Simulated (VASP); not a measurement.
The system is Mg2SnO4.

```
CELL_PARAMETERS angstrom
-3.02204 3.11138 4.30227
3.02204 -3.11138 4.30227
3.02204 3.11138 -4.30227
ATOMIC_POSITIONS crystal
Mg 0.11181 0.86181 0.25000
Mg 0.88819 0.13819 0.75000
Mg 0.50000 0.00000 0.00000
Mg 0.50000 0.50000 0.50000
Sn 0.00000 0.50000 0.50000
Sn 0.50000 0.50000 0.00000
O 0.74656 0.26281 0.01625
O 0.74571 0.26407 0.48163
O 0.74656 0.73031 0.48375
O 0.28244 0.26407 0.01837
O 0.71756 0.73593 0.98163
O 0.25429 0.73593 0.51837
O 0.25344 0.26969 0.51625
O 0.25344 0.73719 0.98375
```

The cell comes from a database or a generator and needn't be the stable form of this composition.

| Quantity | Value |
| --- | --- |
| Program | VASP 6.6.1 |
| Task | relaxation of cell and atoms |
| Functional | PBE |
| Potentials or basis | VASP PAW PBE potentials, release 64 (Mg, Sn_d, O) |
| Cutoff | 600 eV |
| k mesh | 4 × 4 × 4 |
| Occupations | gaussian, width 0.1 eV |
| Spin | no spin polarisation |

At the start: pressure 5.2 GPa; volume 11.56 Å³/atom.

Question: How do energy, volume and symmetry change on relaxing?

Answer: Over 5 steps the energy falls by 6.2 meV/atom and the volume is 11.91 Å³/atom (+3.1 %); space group Imma (No. 74, to 0.05 Å).

Step by step:
```tsv
step	energy change (eV)	largest force (eV/Å)	pressure (GPa)	volume (Å³)
1	0.0000	0.3702	5.17	161.81
2	-0.0253	0.3684	-3.65	170.70
3	-0.0849	0.0940	0.13	166.54
4	-0.0848	0.0873	0.22	166.44
5	-0.0866	0.0115	0.10	166.75
```

Final structure:
```xyz
14
Lattice="-3.0540 3.1449 4.3404 3.0540 -3.1449 4.3404 3.0540 3.1449 -4.3404" Properties=species:S:1:pos:R:3 pbc="T T T"
Mg    3.0540   -1.5724    3.1417
Mg    0.0000    4.7173    1.1987
Mg   -1.5270    1.5724    2.1702
Mg    1.5270    1.5724    2.1702
Sn    3.0540    0.0000    0.0000
Sn    0.0000    0.0000    4.3404
O    -1.4359    1.5724    4.3088
O     0.0000    3.0283    2.2888
O     1.4359    1.5724    4.3088
O     0.0000    0.1166    2.2888
O     3.0540    3.0283    2.0516
O     3.0540    0.1166    2.0516
O     1.6181    1.5724    0.0316
O     4.4899    1.5724    0.0316
```

Time and hardware: the PBE cell relaxation behind this (14 atoms in its input) took 9.5 min on one MPI rank of Intel Xeon 6975P-C (Granite Rapids). Command: `mpirun -np 1 vasp_std > vasp.out`. The host was shared with other jobs.
